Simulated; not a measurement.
Polymorphs of PtI4

Method: DFT PBE, scalar-relativistic, plane waves, PAW. All cells share a 420 eV cutoff and Γ-centred k meshes spaced at most about 0.3 Å⁻¹ (about 0.25 or finer for metals, 2π included). No spin polarisation.

Energies over the elements count from the elements' standard structures at the same level, with no fitted energy shifts.

Temperature and zero-point effects are left out. Only the structures computed here compete, so a lower one can exist. No dispersion correction is applied, so the spacing and binding between layers, chains or molecules are poorly described (Pbca, I4/mmm, F-43m, P-43m), and this can change margins and order among such cells. Spin–orbit coupling, which can matter for I and Pt, is left out. Kohn–Sham gaps at this level usually fall short of measured ones. The missing spin–orbit coupling can work the other way here. The reference form of I is held partly by dispersion forces, which this level lacks.

Invented guesses and database cells were relaxed alike, and ends that match in structure were merged. ΔE counts from the first row. Coordination counts I atoms around Pt (those within 1.25 times the shortest such distance or 1.15 times the sum of covalent radii). The ends were matched against large subsets of the Crystallography Open Database and the Materials Project, so a missing match doesn't prove that a structure is unreported.

| # | reached from | type and space group | atoms | Å³/atom | coordination | ΔE (meV/atom) | gap on mesh (eV) | in databases |
| --- | --- | --- | --- | --- | --- | --- | --- | --- |
| 1 | a Materials Project cell | Pbca (No. 61) | 40 | 40.4 | Pt 6 | 0 | 0.85 | Materials Project, matches COD |
| 2 | Pd4S type (P-42_1c), changed on relaxing | P4/mnc (No. 128) | 10 | 40.4 | Pt 4 | 112 | 0.00 | no match |
| 3 | SnF4 type (I4/mmm) | I4/mmm (No. 139) | 5 | 35.3 | Pt 6 | 192 | 0.00 | no match |
| 4 | SO4 type (F-43m) | F-43m (No. 216) | 5 | 68.8 | Pt 4 | 265 | 0.00 | no match |
| 5 | SnI4 type (P-43m) | P-43m (No. 215) | 5 | 37.6 | Pt 4 | 316 | 0.00 | no match |

The lowest: Space group Pbca (No. 61), orthorhombic, a = 6.989 Å, b = 14.271 Å, c = 16.195 Å. Pt is surrounded by 6 I at 2.67–2.85 Å; around I on its first site lie 1 Pt at 2.67 Å and 1 Pt at 2.85 Å; around I on its second site lies 1 Pt at 2.69 Å; around I on its third site lie 2 Pt at 2.68–2.71 Å; around I on its fourth site lies 1 Pt at 2.73 Å. Its energy over the elements is −0.139 eV/atom. It is a structure that the Crystallography Open Database (COD) lists.

```cif
data_structure
_symmetry_space_group_name_H-M 'P 1'
_symmetry_Int_Tables_number 1
_cell_length_a 6.9887
_cell_length_b 14.2708
_cell_length_c 16.1948
_cell_angle_alpha 90.000
_cell_angle_beta 90.000
_cell_angle_gamma 90.000
_cell_volume 1615.18
loop_
_atom_site_label
_atom_site_type_symbol
_atom_site_fract_x
_atom_site_fract_y
_atom_site_fract_z
_atom_site_occupancy
Pt1 Pt 0.59071 0.68525 0.68938 1
Pt2 Pt 0.09071 0.81475 0.31062 1
Pt3 Pt 0.90929 0.18525 0.68938 1
Pt4 Pt 0.40929 0.31475 0.31062 1
Pt5 Pt 0.40929 0.18525 0.81062 1
Pt6 Pt 0.59071 0.81475 0.18938 1
Pt7 Pt 0.90929 0.31475 0.18938 1
Pt8 Pt 0.09071 0.68525 0.81062 1
I1 I 0.22317 0.42184 0.18568 1
I2 I 0.75637 0.42722 0.07386 1
I3 I 0.59036 0.28986 0.69506 1
I4 I 0.74363 0.57278 0.57386 1
I5 I 0.27683 0.92184 0.18568 1
I6 I 0.06048 0.20328 0.06896 1
I7 I 0.43952 0.79672 0.56896 1
I8 I 0.24363 0.57278 0.92614 1
I9 I 0.06048 0.29672 0.56896 1
I10 I 0.90964 0.71014 0.19506 1
I11 I 0.56048 0.29672 0.93104 1
I12 I 0.43952 0.70328 0.06896 1
I13 I 0.25637 0.42722 0.42614 1
I14 I 0.40964 0.71014 0.30494 1
I15 I 0.25637 0.07278 0.92614 1
I16 I 0.90964 0.78986 0.69506 1
I17 I 0.59036 0.21014 0.19506 1
I18 I 0.56048 0.20328 0.43104 1
I19 I 0.09036 0.21014 0.30494 1
I20 I 0.22317 0.07816 0.68568 1
I21 I 0.72317 0.42184 0.31432 1
I22 I 0.75637 0.07278 0.57386 1
I23 I 0.77683 0.57816 0.81432 1
I24 I 0.93952 0.79672 0.93104 1
I25 I 0.27683 0.57816 0.68568 1
I26 I 0.24363 0.92722 0.42614 1
I27 I 0.40964 0.78986 0.80494 1
I28 I 0.72317 0.07816 0.81432 1
I29 I 0.93952 0.70328 0.43104 1
I30 I 0.09036 0.28986 0.80494 1
I31 I 0.74363 0.92722 0.07386 1
I32 I 0.77683 0.92184 0.31432 1
```

The second: Space group P4/mnc (No. 128), tetragonal, a = 7.833 Å, c = 6.586 Å. Pt is surrounded by 4 I at 2.63 Å; I is surrounded by 1 Pt at 2.63 Å. Counting I atoms around Pt, the first has Pt 6 and the second has Pt 4. Cells relaxed within their symmetry can be saddle points.

```
Pt I
1.0
     7.83276    0.00000    0.00000
     0.00000    7.83276    0.00000
     0.00000    0.00000    6.58562
Pt I
2 8
Direct
  0.50000 0.50000 0.50000
  0.00000 0.00000 0.00000
  0.81570 0.28130 0.00000
  0.78130 0.31570 0.50000
  0.21870 0.68430 0.50000
  0.71870 0.81570 0.00000
  0.31570 0.21870 0.50000
  0.68430 0.78130 0.50000
  0.18430 0.71870 0.00000
  0.28130 0.18430 0.00000
```

Some types were kept out of the candidates beforehand, so the set may lack a known form.
